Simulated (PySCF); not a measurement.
Li2O in PySCF: the effect of exact exchange share

Li2O:

```
O Li
1.0
     0.00000    2.32685    2.32685
     2.32685    0.00000    2.32685
     2.32685    2.32685    0.00000
O Li
1 2
Direct
  0.00000 0.00000 0.00000
  0.25000 0.25000 0.25000
  0.75000 0.75000 0.75000
```

The cell comes from a database or a generator and needn't be the stable form of this composition.

Alike in all runs:

- Program: PySCF 2.14.0
- Task: atomic charges
- Potentials or basis: pob-dzvp-rev2 (all-electron)
- k mesh: 3 × 3 × 3
- Occupations: fixed
- Spin: no spin polarisation

| exact exchange share | functional | gap on the mesh (eV) |
| --- | --- | --- |
| 0.05 | PBE0 form with 5 % exact exchange | 5.77 |
| 0.1 | PBE0 form with 10 % exact exchange | 6.28 |
| 0.15 | PBE0 form with 15 % exact exchange | 6.79 |
| 0.25 | PBE0 form with 25 % exact exchange | ? |
| 0.35 | PBE0 form with 35 % exact exchange | 8.84 |
| 0.5 | PBE0 form with 50 % exact exchange | 10.40 |
| 0.75 | PBE0 form with 75 % exact exchange | 13.03 |
| 1 | PBE0 form with 100 % exact exchange | 15.69 |

What does the run with exact exchange share 0.25 give?

gap on the mesh 7.81 eV.

Worked out: A straight line through the other rows of the gap on the mesh, of slope 10.4 eV per unit of exact exchange share, gives 7.83 eV, against the run's 7.81.

Caveats: all runs use coarse meshes; on so small a mesh gaps with full-range exact exchange can be off by tenths of an eV to over 1 eV; the default atom-centred grid shifts energies of crystals by up to some 10 meV an atom and pressures by some 0.5 GPa; the basis of atomic orbitals isn't converged, which shifts pressures, moduli and gaps.

Run times: 8 timed runs behind this (inputs of 3 atoms) needed 36 to 50 s of wall time each (median 38 s), on 4 threads of Arm Neoverse V2. The hosts were shared, so the times are rough.
